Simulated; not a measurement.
TiSi under changes of volume

One of the cells (14.684 Å³/atom); the others are scaled copies at fixed shape and fractional positions:

```
CELL_PARAMETERS angstrom
3.79895 0.00000 0.00000
0.00000 1.80670 2.13948
0.00000 -1.80670 2.13948
ATOMIC_POSITIONS crystal
Ti 0.00000 0.04484 0.04484
Si 0.50000 0.55666 0.55666
```

The cell comes from a database or a generator and needn't be the stable form of this composition.

* Program: an electronic-structure code
* Functional: PBE
* Potentials or basis: all-electron LAPW, scalar-relativistic
* Cutoff: 256 eV (chosen from the basis error)
* Basis error allowed: 0.0005 eV/atom
* k mesh: 7 × 10 × 10
* Occupations: fermi-dirac, width 0.05 eV
* Spin: no spin polarisation

| volume (Å³/atom) | energy over the lowest point (meV/atom) | pressure (GPa) | largest force (eV/Å) |
| --- | --- | --- | --- |
| 13.803 | 24.16 | 9.4 | 0.064 |
| 14.097 | 10.18 | 5.9 | 0.058 |
| 14.391 | ? | ? | ? |
| 14.684 | 0.00 | -0.1 | 0.045 |
| 14.978 | 2.70 | -2.7 | 0.038 |
| 15.272 | 9.94 | -5.1 | 0.032 |
| 15.566 | 21.25 | -7.2 | 0.026 |

What does the run at 14.391 Å³/atom give?

Energy over the lowest point 2.32 meV/atom; pressure 2.7 GPa; largest force 0.051 eV/Å.

Worked out: A Birch-Murnaghan fit of order 3 (a polynomial in V^(-2/3)) to the other rows has its minimum at 14.67 Å³/atom with B0 = V·E''(V) = 137 GPa and B' = 4.0 at fixed shape and positions, which overstates the stiffness. It gives 2.32 meV/atom at 14.391 Å³/atom, against the run's 2.32, and -dE/dV = 2.7 GPa, against 2.7.

Energies are extrapolated to zero smearing.

Timing: 7 timed runs behind this (PBE single point; inputs of 2 atoms) needed 29 s of wall time each, on one thread of Arm Neoverse V1. Launch command: `dft run input.yaml --threads 1 --pin off --max-ram 3072MiB --backend cpu --events-out ev --progress --plain --runs-dir out`. The hosts were shared, so the times are rough. The program was a development build.
